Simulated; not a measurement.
**BeO: ground state by all-electron LAPW**

Aim: the ground state of BeO and its properties by all-electron LAPW. These runs are one point of a series: no relativity.

Method: DFT, LDA, all-electron LAPW, non-relativistic.

**Measured values to compare with.**

From “Electronic structure of alkaline earth and post-transition metal oxides”, 2009, arxiv:0908.1581, for a bulk crystal of BeO: band gap 10.6 eV.

How close the calculation comes is told below.

## 1. The system as given

Symmetry: P6_3mc, No. 186, hexagonal system. The conventional cell has a = 2.694 Å, b = 2.694 Å, c = 4.393 Å, α = 90.00°, β = 90.00°, γ = 120.00°. Around Be (site symmetry 3m) lie 4 O at 1.65 Å. O (site symmetry 3m) has 4 Be at 1.65 Å as nearest neighbours.

Structure file:

```cif
data_structure
_symmetry_space_group_name_H-M 'P6_3mc'
_symmetry_Int_Tables_number 186
_cell_length_a 2.6940
_cell_length_b 2.6940
_cell_length_c 4.3930
_cell_angle_alpha 90.000
_cell_angle_beta 90.000
_cell_angle_gamma 120.000
_cell_volume 27.61
loop_
_atom_site_label
_atom_site_type_symbol
_atom_site_symmetry_multiplicity
_atom_site_Wyckoff_symbol
_atom_site_fract_x
_atom_site_fract_y
_atom_site_fract_z
_atom_site_occupancy
Be1 Be 2 b 0.33333 0.66667 0.50000 1
O1 O 2 b 0.33333 0.66667 0.87500 1
```

The file gives the conventional cell by its symmetry; the runs use the cell typed in the input.

The geometry is a database entry used as it stands. It may stem from high pressure or temperature, or be incomplete, so it serves as a test cell.

Atoms are numbered in the order of the input: Be1, Be2, O3, O4.

## 2. All-electron LAPW

The input, input.yaml:

```yaml
crystal:
  lattice:
    - [2.694, 0.0, 0.0]
    - [-1.347, 2.3330724378, 0.0]
    - [0.0, 0.0, 4.393]
  atoms:
    - { symbol: Be, position: [0.3333333333, 0.6666666667, 0.5] }
    - { symbol: Be, position: [0.6666666667, 0.3333333333, 0.0] }
    - { symbol: O, position: [0.3333333333, 0.6666666667, 0.875] }
    - { symbol: O, position: [0.6666666667, 0.3333333333, 0.375] }
kpoints:
  mp_grid: { grid: [10, 10, 6] }
  band_path:
    path:
      - [0.0, 0.0, 0.0]
      - [0.5, 0.0, 0.0]
      - [0.3333333333, 0.3333333333, 0.0]
      - [0.0, 0.0, 0.0]
      - [0.0, 0.0, 0.5]
      - [0.5, 0.0, 0.5]
      - [0.3333333333, 0.3333333333, 0.5]
      - [0.0, 0.0, 0.5]
      - [0.5, 0.0, 0.5]
    npoints: 5
scf:
  occupations: { method: fermi_dirac, width: 0.01 }
hamiltonian:
  xc: lda
  pseudopotentials:
    kind: all_electron
    lapw: { basis_error: 0.001 }
    relativity: none
output:
  forces: true
  stress: true
  eigenvalues: true
```

Started as:

```sh
> dft run input.yaml --threads 1 --pin off --max-ram 4096MiB --backend cpu --events-out ev --progress --plain --runs-dir out
```

Log:

```text
LAPW: plane waves up to 10.469 Å⁻¹, error target 1.0e-3 eV per atom; Be in spheres of 0.750 Å, 4 of its electrons in bands, Dirac shells []; O in spheres of 0.898 Å, 8 of its electrons in bands, Dirac shells []
Engine: dft
Pseudopotentials: kind: all_electron
Pseudopotential: Be, LAPW, valence charge 4, Schrödinger's equation, point nucleus
Pseudopotential: O, LAPW, valence charge 8, Schrödinger's equation, point nucleus
Functional definition: SPW92
  exchange = slater_x
  correlation = pw_c
Crystal: 4 atoms, lattice volume = 27.611 Å³
Basis set: ecut = 417.5435171333641 eV, 549 PW (Γ), exchange–correlation at level 2
Bands: 16, of which v1, the nominal top of the filled ones, is band 12 counted from 1 (11 counted from 0)
Symmetry: 12 space group operations
Space group: P63mc (ITA 186), of the structure as read, at distance tolerance 3.0e-5 Å
k-points: 56 of 600 (time reversal used)
Non-local potential: Be, projectors of the file, none
Non-local potential: O, projectors of the file, none
Initial density: superposition of atomic densities (chi_scale 0.1, normalization cell, long waves kept (reshape's long-wave potential 0.00 eV rms))
Initial wavefunctions: plane waves of lowest kinetic energy (no species holds an atomic orbital)
Functional: x = slater, c = lda
iter 1 solved again at ethr=1.64e-2 eV; its pass at ethr=1.00e-1 eV (dr2=3.94e0 eV) is discarded
SCF iter   1: F=—  HF=-4872.958826 eV  |F-HF|=—  |Δ(HF+E_count)|=         —  Δρ=1.26e-1  dr2=3.94e0  ethr=1.64e-2  ⟨swp⟩=2.0  Hψ=6774  notcnv=0
preconditioner: auto → none  [insulator: Δε(μ)=9.268 eV  Ē_g=19.482 eV  σ=0.010 eV  W_gap=1.00  n_scr=2 (ndim 8)  ℏωp=28.3 eV  f_vac=0.000  D(μ)=0.00/eV (n_scr^D=0)  ε∞_Penn≈3.1]
iter 2 solved again at ethr=7.51e-4 eV; its pass at ethr=1.64e-2 eV (dr2=1.80e-1 eV) is discarded
SCF iter   2: F=—  HF=-4871.008949 eV  |F-HF|=—  |Δ(HF+E_count)|=    1.95e0  Δρ=3.27e-2  dr2=1.81e-1  ethr=7.51e-4  ⟨swp⟩=2.1  Hψ=4877  notcnv=0
SCF iter   3: F=—  HF=-4870.718552 eV  |F-HF|=—  |Δ(HF+E_count)|=   2.90e-1  Δρ=1.91e-2  dr2=8.94e-2  ethr=7.51e-4  ⟨swp⟩=3.0  Hψ=3045  notcnv=0
SCF iter   4: F=—  HF=-4870.695550 eV  |F-HF|=—  |Δ(HF+E_count)|=   2.30e-2  Δρ=1.63e-3  dr2=6.29e-4  ethr=3.73e-4  ⟨swp⟩=2.0  Hψ=2688  notcnv=0
SCF iter   5: F=—  HF=-4870.695525 eV  |F-HF|=—  |Δ(HF+E_count)|=   2.56e-5  Δρ=1.74e-4  dr2=4.50e-6  ethr=2.62e-6  ⟨swp⟩=2.9  Hψ=2776  notcnv=0
SCF iter   6: F=-4870.695527 eV  HF=-4870.695527 eV  |F-HF|=3.94e-9  |Δ(HF+E_count)|=   2.61e-6  Δρ=1.42e-5  dr2=3.35e-8  ethr=1.88e-8  ⟨swp⟩=2.4  Hψ=2532  notcnv=0
SCF 1 converged in 6 iterations: F = -4870.695527 eV  dr2 = 3.35e-8
NSCF: frozen V_eff on 41 k-points
SCF converged after 6 iterations
Free energy (F): -4870.695527 eV
Harris-Foulkes:  -4870.695527 eV  (|F-HF|=3.94e-9)
Internal energy: -4870.695527 eV  (E = F + TS)
E sigma→0 (E₀):  -4870.695527 eV
Fermi energy:    9.729200 eV
--- Per-component energies (eV) ---
  E_band       = -2332.596900
  E_kinetic    = 4837.822227
  E_xc         = -592.373949
  E_electrostatic = -9116.143805  (all electrons and nuclei)
  E_smearing   = -0.000000  (= −TS)
  E_closure    = 0.000000  (closes the sum)
  E_atoms      = -4839.118679  (free atoms, spherical and without spin; not in F)
  Σ components = -4870.695527   (vs F -4870.695527, Δ=0.00e0)
  Basis errors (estimates in eV, not in F): energy 4.7e-4 per atom: plane waves 4.4e-4 (2.7e-4 summed), levels above the bands 0.0e0, relativity 0.0e0, radial functions 3.0e-5, core shells 0.0e0; eigenvalues (radial functions only) 3.7e-6; not estimated: angular momenta, meshes, grids; target (lapw.basis_error) 1.0e-3; muffin-tin radii Be 0.750 Å, O 0.898 Å
--- Forces (eV/Å), atoms counted from 1 ---
  atom   1  Be     0.00000000     0.00000000    -0.10196286
  atom   2  Be    -0.00000000    -0.00000000    -0.10196286
  atom   3  O      0.00000000     0.00000000     0.10195194
  atom   4  O      0.00000000    -0.00000000     0.10195194
  max |Σ_I F_I| component: 2.18e-5 eV/Å
--- Stress (GPa, compression-positive) ---
       -7.598746       0.000000       0.000000
        0.000000      -7.598746      -0.000000
        0.000000      -0.000000      -8.365692
  P = ⅓ Tr σ = -7.8544 GPa (-78.544 kbar)
--- Band table (eV; the first three rows and the last of 56) ---
  k-point 0: bands = ["-492.9655", "-492.9655", "-88.9491", "-88.9462", "-12.4710", "-10.6281", "-0.3922", "4.9483", "4.9483", "5.8736", "5.9306", "5.9306", "13.5208", "17.4405", "19.9634", "19.9634"]
  k-point 1: bands = ["-492.9655", "-492.9655", "-88.9489", "-88.9464", "-12.3751", "-10.7926", "-0.0060", "5.0103", "5.0103", "5.3466", "5.8609", "5.8609", "13.8768", "17.2050", "20.0317", "20.0317"]
  k-point 2: bands = ["-492.9655", "-492.9655", "-88.9484", "-88.9469", "-12.0986", "-11.1995", "1.0410", "4.0580", "5.1825", "5.1825", "5.6733", "5.6733", "14.7143", "16.5714", "20.2675", "20.2675"]
  k-point 55: bands = ["-492.9655", "-492.9655", "-88.9455", "-88.9455", "-10.2519", "-10.2519", "1.1521", "1.1521", "1.9173", "1.9173", "4.5712", "4.5712", "16.8774", "16.8774", "18.2910", "18.2910"]
```

Run time: 19 s. Hardware: 1 thread of Arm Neoverse V2, shared host; peak memory 0.3 GiB.

This run gives: pressure -7.85 GPa; gap 7.59 eV, direct at Γ; largest force 0.102 eV/Å.

Levels at the path's labelled points, in eV from the valence-band top:

```tsv
point	band 9	band 10	band 11	band 12	band 13	band 14	band 15
Γ	-0.98	-0.06	0.00	0.00	7.59	11.51	14.03
M	-3.42	-2.65	-2.04	-0.91	9.50	10.00	13.30
K	-3.71	-2.93	-2.43	-2.43	8.74	12.62	14.28
Γ	-0.98	-0.06	0.00	0.00	7.59	11.51	14.03
A	-0.51	-0.51	-0.51	-0.51	9.76	9.76	14.39
L	-1.86	-1.86	-1.79	-1.79	8.81	8.81	14.38
H	-4.42	-4.42	-1.34	-1.34	11.34	11.34	11.94
A	-0.51	-0.51	-0.51	-0.51	9.76	9.76	14.39
L	-1.86	-1.86	-1.79	-1.79	8.81	8.81	14.38
```

## 3. Results

| quantity | value |
| --- | --- |
| pressure | LAPW -7.85 GPa |
| gap (LAPW) | 7.59 eV, direct at Γ |
| largest force | LAPW 0.102 eV/Å |

What this shows: The pressure of -7.9 GPa pushes the cell to shrink, with the atoms held in place. The gap is 7.59 eV, direct at Γ. It is the Kohn-Sham gap of a semilocal functional. Against the measured gap of BeO, 10.6 eV (quoted in “Electronic structure of alkaline earth and post-transition metal oxides”, 2009, arxiv:0908.1581), the calculated 7.59 eV is off by -28.4 %. Semilocal functionals fall short of gaps. The calculation has no temperature and no excitons.
